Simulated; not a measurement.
Input, command and steps of a relaxation.

```yaml
crystal:
  lattice:
    - [-8.9396821596, -8.9396821596, 0.0]
    - [-8.9396821596, 0.0, -8.9396821596]
    - [0.0, -8.9396821596, -8.9396821596]
  atoms:
    - { symbol: Mg, position: [0.3382381019, 0.3210728931, 0.6699176834], spin: 0.2 }
    - { symbol: In, position: [0.0, 0.3333333333, 0.6666666667] }
    - { symbol: In, position: [0.6666666667, 0.3333333333, 0.6666666667] }
    - { symbol: In, position: [0.3333333333, 0.0, 0.6666666667] }
    - { symbol: In, position: [0.0, 0.0, 0.6666666667] }
    - { symbol: In, position: [0.6666666667, 0.0, 0.6666666667] }
    - { symbol: In, position: [0.3333333333, 0.6666666667, 0.6666666667] }
    - { symbol: In, position: [0.0, 0.6666666667, 0.6666666667] }
    - { symbol: In, position: [0.6666666667, 0.6666666667, 0.6666666667] }
    - { symbol: In, position: [0.3333333333, 0.3333333333, 0.3333333333] }
    - { symbol: In, position: [0.0, 0.3333333333, 0.3333333333] }
    - { symbol: In, position: [0.6666666667, 0.3333333333, 0.3333333333] }
    - { symbol: In, position: [0.3333333333, 0.0, 0.3333333333] }
    - { symbol: In, position: [0.0, 0.0, 0.3333333333] }
    - { symbol: In, position: [0.6666666667, 0.0, 0.3333333333] }
    - { symbol: In, position: [0.3333333333, 0.6666666667, 0.3333333333] }
    - { symbol: In, position: [0.0, 0.6666666667, 0.3333333333] }
    - { symbol: In, position: [0.6666666667, 0.6666666667, 0.3333333333] }
    - { symbol: In, position: [0.3333333333, 0.3333333333, 1.0] }
    - { symbol: In, position: [0.0, 0.3333333333, 1.0] }
    - { symbol: In, position: [0.6666666667, 0.3333333333, 1.0] }
    - { symbol: In, position: [0.3333333333, 0.0, 1.0] }
    - { symbol: In, position: [0.0, 0.0, 1.0] }
    - { symbol: In, position: [0.6666666667, 0.0, 1.0] }
    - { symbol: In, position: [0.3333333333, 0.6666666667, 1.0] }
    - { symbol: In, position: [0.0, 0.6666666667, 1.0] }
    - { symbol: In, position: [0.6666666667, 0.6666666667, 1.0] }
    - { symbol: P, position: [0.4106210172, 0.4034376752, 0.4267246931], spin: 0.2 }
    - { symbol: P, position: [0.0833333333, 0.4166666667, 0.4166666667] }
    - { symbol: P, position: [0.75, 0.4166666667, 0.4166666667] }
    - { symbol: P, position: [0.4166666667, 0.0833333333, 0.4166666667] }
    - { symbol: P, position: [0.0833333333, 0.0833333333, 0.4166666667] }
    - { symbol: P, position: [0.75, 0.0833333333, 0.4166666667] }
    - { symbol: P, position: [0.4166666667, 0.75, 0.4166666667] }
    - { symbol: P, position: [0.0833333333, 0.75, 0.4166666667] }
    - { symbol: P, position: [0.75, 0.75, 0.4166666667] }
    - { symbol: P, position: [0.4166666667, 0.4166666667, 0.0833333333] }
    - { symbol: P, position: [0.0833333333, 0.4166666667, 0.0833333333] }
    - { symbol: P, position: [0.75, 0.4166666667, 0.0833333333] }
    - { symbol: P, position: [0.4166666667, 0.0833333333, 0.0833333333] }
    - { symbol: P, position: [0.0833333333, 0.0833333333, 0.0833333333] }
    - { symbol: P, position: [0.75, 0.0833333333, 0.0833333333] }
    - { symbol: P, position: [0.4166666667, 0.75, 0.0833333333] }
    - { symbol: P, position: [0.0833333333, 0.75, 0.0833333333] }
    - { symbol: P, position: [0.75, 0.75, 0.0833333333] }
    - { symbol: P, position: [0.4143448348, 0.4189540874, 0.7531287576], spin: 0.2 }
    - { symbol: P, position: [0.0848464057, 0.4119790799, 0.7530604182], spin: 0.2 }
    - { symbol: P, position: [0.75, 0.4166666667, 0.75] }
    - { symbol: P, position: [0.4146963666, 0.0967183723, 0.7469154704], spin: 0.2 }
    - { symbol: P, position: [0.0833333333, 0.0833333333, 0.75] }
    - { symbol: P, position: [0.75, 0.0833333333, 0.75] }
    - { symbol: P, position: [0.4166666667, 0.75, 0.75] }
    - { symbol: P, position: [0.0833333333, 0.75, 0.75] }
    - { symbol: P, position: [0.75, 0.75, 0.75] }
  host:
    lattice:
      - [0.0, 2.9798940532, 2.9798940532]
      - [2.9798940532, 0.0, 2.9798940532]
      - [2.9798940532, 2.9798940532, 0.0]
    atoms:
      - { symbol: In, position: [0.0, 0.0, 0.0] }
      - { symbol: P, position: [0.75, 0.75, 0.75] }
basis:
  ecutwfc: 420
  xc_grid: 2
kpoints:
  mp_grid: { grid: [2, 2, 2], shift: [0.0, 0.0, 0.0] }
hamiltonian:
  xc: pbe
scf:
  occupations: { method: gaussian, width: 0.02 }
output:
  forces: true
  stress: false
  eigenvalues: true
  populations: true
  charged_corrections:
    defect_position: [0.33333333, 0.33333333, 0.66666667]
    epsilon: [[15.0788, 0.0, 0.0], [0.0, 15.0788, 0.0], [0.0, 0.0, 15.0788]]
magnetization:
  spin_polarized: true
relax:
  adjacent_minimum: "off"
  f_tol: 0.025
  max_steps: 45
```

```bash
dft run input.yaml --threads 8 --pin off --max-ram 20480MiB --backend cpu --events-out ev --progress --plain --runs-dir out
```

These are results of DFT PBE, scalar-relativistic, plane waves, PAW, not measurements.

The cell holds a point defect: Mg on a In site (a), neutral.

Of 4 frames 3 are shown, positions in Å and forces in eV/Å; the SCF threshold varies from step to step.

```xyz
54
Lattice="-8.9397 -8.9397 0.0000 -8.9397 0.0000 -8.9397 0.0000 -8.9397 -8.9397" Properties=species:S:1:pos:R:3:forces:R:3 pbc="T T T" step=1 free_energy_over_end_meV_per_atom=7.43
Mg   -5.8940   -9.0126   -8.8591   -0.8393    0.7745   -1.2108
In   -2.9799   -5.9598   -8.9397   -0.1188   -0.1432   -0.1717
In   -8.9397  -11.9196   -8.9397    0.1892    0.1675   -0.2498
In   -2.9799   -8.9397   -5.9598   -0.3323   -0.3222   -0.2946
In    0.0000   -5.9598   -5.9598    0.0252   -0.0279   -0.0140
In   -5.9598  -11.9196   -5.9598    0.2116    0.1940   -0.1786
In   -8.9397   -8.9397  -11.9196    0.0909   -0.1315    0.0680
In   -5.9598   -5.9598  -11.9196    0.3037   -0.2685    0.2685
In  -11.9196  -11.9196  -11.9196    0.0241   -0.0179   -0.0060
In   -5.9598   -5.9598   -5.9598    0.0448    0.1482    0.1890
In   -2.9799   -2.9799   -5.9598   -0.0460    0.0107   -0.0114
In   -8.9397   -8.9397   -5.9598    0.3607    0.3521   -0.2317
In   -2.9799   -5.9598   -2.9799   -0.0546   -0.0334    0.0100
In    0.0000   -2.9799   -2.9799    0.0363    0.0367    0.0253
In   -5.9598   -8.9397   -2.9799    0.0004    0.0062   -0.0498
In   -8.9397   -5.9598   -8.9397    0.4886   -0.4027    0.4381
In   -5.9598   -2.9799   -8.9397    0.0033   -0.0390   -0.0017
In  -11.9196   -8.9397   -8.9397    0.0235   -0.0017   -0.0092
In   -5.9598  -11.9196  -11.9196   -0.1372    0.0247    0.0282
In   -2.9799   -8.9397  -11.9196   -0.0424    0.1180    0.0645
In   -8.9397  -14.8995  -11.9196   -0.0119    0.0237   -0.0190
In   -2.9799  -11.9196   -8.9397   -0.2448    0.2192    0.2291
In    0.0000   -8.9397   -8.9397   -0.0369    0.0023   -0.0077
In   -5.9598  -14.8995   -8.9397   -0.0026    0.0375   -0.0111
In   -8.9397  -11.9196  -14.8995    0.0009   -0.0235    0.0354
In   -5.9598   -8.9397  -14.8995   -0.0010   -0.0032    0.0356
In  -11.9196  -14.8995  -14.8995    0.0181    0.0113    0.0278
P    -7.2774   -7.4856   -7.4214   -1.2225   -0.0174   -0.4228
P    -4.4698   -4.4698   -7.4497    0.0696    0.0646    0.0193
P   -10.4296  -10.4296   -7.4497    0.0176    0.0115   -0.0048
P    -4.4698   -7.4497   -4.4698    0.0867    0.0396    0.0909
P    -1.4899   -4.4698   -4.4698    0.0069    0.0012   -0.0036
P    -7.4497  -10.4296   -4.4698   -0.0361   -0.0650    0.0686
P   -10.4296   -7.4497  -10.4296    0.0086    0.0067    0.0157
P    -7.4497   -4.4698  -10.4296   -0.0108    0.0242   -0.0258
P   -13.4095  -10.4296  -10.4296   -0.0010    0.0042    0.0117
P    -7.4497   -4.4698   -4.4698    0.0567   -0.0216   -0.0348
P    -4.4698   -1.4899   -4.4698    0.0558   -0.0342   -0.0583
P   -10.4296   -7.4497   -4.4698    0.0349   -0.0306   -0.0538
P    -4.4698   -4.4698   -1.4899    0.0360   -0.0542   -0.0437
P    -1.4899   -1.4899   -1.4899    0.0620   -0.0509   -0.0340
P    -7.4497   -7.4497   -1.4899    0.0030   -0.0067    0.0102
P   -10.4296   -4.4698   -7.4497   -0.0045   -0.0019   -0.0126
P    -7.4497   -1.4899   -7.4497    0.0044    0.0051   -0.0019
P   -13.4095   -7.4497   -7.4497   -0.0036   -0.0051   -0.0012
P    -7.4494  -10.4368  -10.4780    0.0618    0.1458    0.4733
P    -4.4415   -7.4906  -10.4151   -0.3518    0.1982   -0.0136
P   -10.4296  -13.4095  -10.4296   -0.0099   -0.0025    0.0147
P    -4.5719  -10.3844   -7.5418    1.3258   -1.0042    1.1886
P    -1.4899   -7.4497   -7.4497    0.0389    0.0256    0.0226
P    -7.4497  -13.4095   -7.4497   -0.0486   -0.0436    0.0103
P   -10.4296  -10.4296  -13.4095   -0.0750    0.0257   -0.0767
P    -7.4497   -7.4497  -13.4095   -0.0335    0.0406   -0.0491
P   -13.4095  -13.4095  -13.4095   -0.0251    0.0331   -0.0416
54
Lattice="-8.9397 -8.9397 0.0000 -8.9397 0.0000 -8.9397 0.0000 -8.9397 -8.9397" Properties=species:S:1:pos:R:3:forces:R:3 pbc="T T T" step=3 free_energy_over_end_meV_per_atom=0.00
Mg   -5.9549   -8.9454   -8.9381   -0.0037    0.0074   -0.0064
In   -2.9948   -5.9797   -8.9661    0.0013    0.0047   -0.0076
In   -8.9199  -11.9053   -8.9660   -0.0019   -0.0013   -0.0087
In   -2.9949   -8.9667   -5.9762    0.0035   -0.0008    0.0017
In    0.0040   -5.9635   -5.9616    0.0049   -0.0034   -0.0053
In   -5.9317  -11.9035   -5.9775    0.0009   -0.0039    0.0033
In   -8.9185   -8.9688  -11.9018   -0.0021   -0.0021   -0.0064
In   -5.9302   -5.9805  -11.9028    0.0004    0.0047   -0.0026
In  -11.9144  -11.9238  -11.9226   -0.0008   -0.0011   -0.0088
In   -5.9829   -5.9793   -5.9780    0.0029    0.0033    0.0018
In   -2.9769   -2.9790   -5.9622   -0.0061    0.0008   -0.0060
In   -8.9186   -8.9155   -5.9766   -0.0020   -0.0022    0.0015
In   -2.9767   -5.9632   -2.9765   -0.0072   -0.0041   -0.0035
In    0.0047   -2.9810   -2.9774    0.0075    0.0040    0.0007
In   -5.9566   -8.9403   -2.9874   -0.0005   -0.0032   -0.0041
In   -8.9173   -5.9812   -8.9122   -0.0059    0.0097   -0.0044
In   -5.9575   -2.9909   -8.9389    0.0018    0.0004   -0.0043
In  -11.9081   -8.9409   -8.9398    0.0011   -0.0014   -0.0010
In   -5.9837  -11.9049  -11.9039    0.0005   -0.0016   -0.0056
In   -2.9938   -8.9143  -11.9036    0.0018   -0.0039   -0.0055
In   -8.9398  -14.8986  -11.9229   -0.0032    0.0055   -0.0080
In   -2.9938  -11.9043   -8.9152    0.0007   -0.0014    0.0041
In   -0.0063   -8.9416   -8.9398    0.0006   -0.0005    0.0002
In   -5.9569  -14.8922   -8.9403   -0.0006   -0.0001    0.0014
In   -8.9409  -11.9249  -14.8977   -0.0025    0.0014    0.0021
In   -5.9566   -8.9419  -14.8904   -0.0021    0.0007   -0.0040
In  -11.9142  -14.8973  -14.8973    0.0004    0.0023   -0.0001
P    -7.4244   -7.4747   -7.4713    0.0061   -0.0003    0.0043
P    -4.4648   -4.4789   -7.4490   -0.0017   -0.0045    0.0035
P   -10.4177  -10.4319   -7.4500   -0.0024   -0.0003    0.0055
P    -4.4658   -7.4493   -4.4764    0.0031    0.0005   -0.0024
P    -1.4869   -4.4716   -4.4703    0.0015   -0.0003    0.0036
P    -7.4474  -10.4322   -4.4762   -0.0028   -0.0020   -0.0027
P   -10.4171   -7.4510  -10.4304   -0.0037   -0.0003   -0.0002
P    -7.4470   -4.4809  -10.4307   -0.0030    0.0011    0.0005
P   -13.4071  -10.4314  -10.4292    0.0012   -0.0003    0.0014
P    -7.4434   -4.4721   -4.4722    0.0058   -0.0011    0.0076
P    -4.4654   -1.4934   -4.4635    0.0022    0.0007    0.0085
P   -10.4266   -7.4550   -4.4721   -0.0007   -0.0062    0.0070
P    -4.4664   -4.4640   -1.4922    0.0041    0.0018    0.0018
P    -1.4946   -1.4923   -1.4922   -0.0022   -0.0023    0.0000
P    -7.4476   -7.4510   -1.4898    0.0007   -0.0007    0.0004
P   -10.4264   -4.4724   -7.4559   -0.0009   -0.0001   -0.0049
P    -7.4472   -1.4915   -7.4497   -0.0013   -0.0018    0.0000
P   -13.4074   -7.4514   -7.4500    0.0037    0.0015    0.0003
P    -7.4248  -10.4118  -10.4087   -0.0040   -0.0015   -0.0007
P    -4.4884   -7.4746  -10.4090    0.0017    0.0055    0.0032
P   -10.4277  -13.4114  -10.4273    0.0025   -0.0035    0.0146
P    -4.4864  -10.4113   -7.4700    0.0025   -0.0048    0.0008
P    -1.4952   -7.4505   -7.4492   -0.0012   -0.0001    0.0044
P    -7.4485  -13.4040   -7.4493    0.0013    0.0015    0.0050
P   -10.4269  -10.4270  -13.4103    0.0012    0.0038    0.0049
P    -7.4482   -7.4509  -13.4027   -0.0013   -0.0001    0.0056
P   -13.4119  -13.4111  -13.4103   -0.0017   -0.0002    0.0036
54
Lattice="-8.9397 -8.9397 0.0000 -8.9397 0.0000 -8.9397 0.0000 -8.9397 -8.9397" Properties=species:S:1:pos:R:3:forces:R:3 pbc="T T T" step=4 free_energy_over_end_meV_per_atom=0.00
Mg   -5.9549   -8.9454   -8.9381   -0.0039    0.0076   -0.0068
In   -2.9948   -5.9797   -8.9661    0.0013    0.0047   -0.0076
In   -8.9199  -11.9053   -8.9660   -0.0018   -0.0014   -0.0088
In   -2.9949   -8.9667   -5.9762    0.0035   -0.0008    0.0017
In    0.0040   -5.9635   -5.9616    0.0049   -0.0034   -0.0054
In   -5.9317  -11.9035   -5.9775    0.0010   -0.0039    0.0032
In   -8.9185   -8.9688  -11.9018   -0.0021   -0.0021   -0.0065
In   -5.9302   -5.9805  -11.9028    0.0003    0.0047   -0.0027
In  -11.9144  -11.9238  -11.9226   -0.0007   -0.0011   -0.0089
In   -5.9829   -5.9793   -5.9780    0.0029    0.0033    0.0019
In   -2.9769   -2.9790   -5.9622   -0.0061    0.0008   -0.0059
In   -8.9186   -8.9155   -5.9766   -0.0020   -0.0022    0.0016
In   -2.9767   -5.9632   -2.9765   -0.0072   -0.0041   -0.0035
In    0.0047   -2.9810   -2.9774    0.0075    0.0040    0.0007
In   -5.9566   -8.9403   -2.9874   -0.0005   -0.0031   -0.0041
In   -8.9173   -5.9812   -8.9122   -0.0060    0.0098   -0.0045
In   -5.9575   -2.9909   -8.9389    0.0017    0.0004   -0.0044
In  -11.9081   -8.9409   -8.9398    0.0010   -0.0013   -0.0011
In   -5.9837  -11.9049  -11.9039    0.0005   -0.0016   -0.0056
In   -2.9938   -8.9143  -11.9036    0.0018   -0.0039   -0.0055
In   -8.9398  -14.8986  -11.9229   -0.0031    0.0055   -0.0080
In   -2.9938  -11.9043   -8.9152    0.0006   -0.0014    0.0041
In   -0.0063   -8.9416   -8.9398    0.0006   -0.0005    0.0002
In   -5.9569  -14.8922   -8.9403   -0.0006    0.0000    0.0014
In   -8.9409  -11.9249  -14.8977   -0.0026    0.0014    0.0021
In   -5.9566   -8.9419  -14.8904   -0.0021    0.0007   -0.0040
In  -11.9142  -14.8973  -14.8973    0.0004    0.0024   -0.0001
P    -7.4244   -7.4747   -7.4713    0.0061   -0.0003    0.0044
P    -4.4648   -4.4789   -7.4490   -0.0016   -0.0044    0.0036
P   -10.4177  -10.4319   -7.4500   -0.0025   -0.0004    0.0056
P    -4.4658   -7.4493   -4.4764    0.0031    0.0006   -0.0024
P    -1.4869   -4.4716   -4.4703    0.0014   -0.0002    0.0035
P    -7.4474  -10.4322   -4.4762   -0.0029   -0.0020   -0.0027
P   -10.4171   -7.4510  -10.4304   -0.0038   -0.0003   -0.0001
P    -7.4470   -4.4809  -10.4307   -0.0030    0.0012    0.0005
P   -13.4071  -10.4314  -10.4292    0.0012   -0.0003    0.0016
P    -7.4434   -4.4721   -4.4722    0.0059   -0.0011    0.0076
P    -4.4654   -1.4934   -4.4635    0.0023    0.0006    0.0084
P   -10.4266   -7.4550   -4.4721   -0.0008   -0.0063    0.0070
P    -4.4664   -4.4640   -1.4922    0.0041    0.0017    0.0018
P    -1.4946   -1.4923   -1.4922   -0.0021   -0.0023   -0.0001
P    -7.4476   -7.4510   -1.4898    0.0007   -0.0007    0.0004
P   -10.4264   -4.4724   -7.4559   -0.0010   -0.0001   -0.0049
P    -7.4472   -1.4915   -7.4497   -0.0011   -0.0018    0.0000
P   -13.4074   -7.4514   -7.4500    0.0037    0.0014    0.0004
P    -7.4248  -10.4118  -10.4087   -0.0040   -0.0015   -0.0006
P    -4.4884   -7.4746  -10.4090    0.0017    0.0054    0.0032
P   -10.4277  -13.4114  -10.4273    0.0024   -0.0035    0.0147
P    -4.4864  -10.4113   -7.4700    0.0027   -0.0051    0.0010
P    -1.4952   -7.4505   -7.4492   -0.0012    0.0000    0.0043
P    -7.4485  -13.4040   -7.4493    0.0012    0.0015    0.0050
P   -10.4269  -10.4270  -13.4103    0.0012    0.0037    0.0050
P    -7.4482   -7.4509  -13.4027   -0.0013   -0.0001    0.0055
P   -13.4119  -13.4111  -13.4103   -0.0017   -0.0002    0.0037
```

It took 2.7 min on 8 threads of AMD EPYC 9R45 96-Core Processor (Zen 5), with other jobs on the host, peak memory 16 GiB.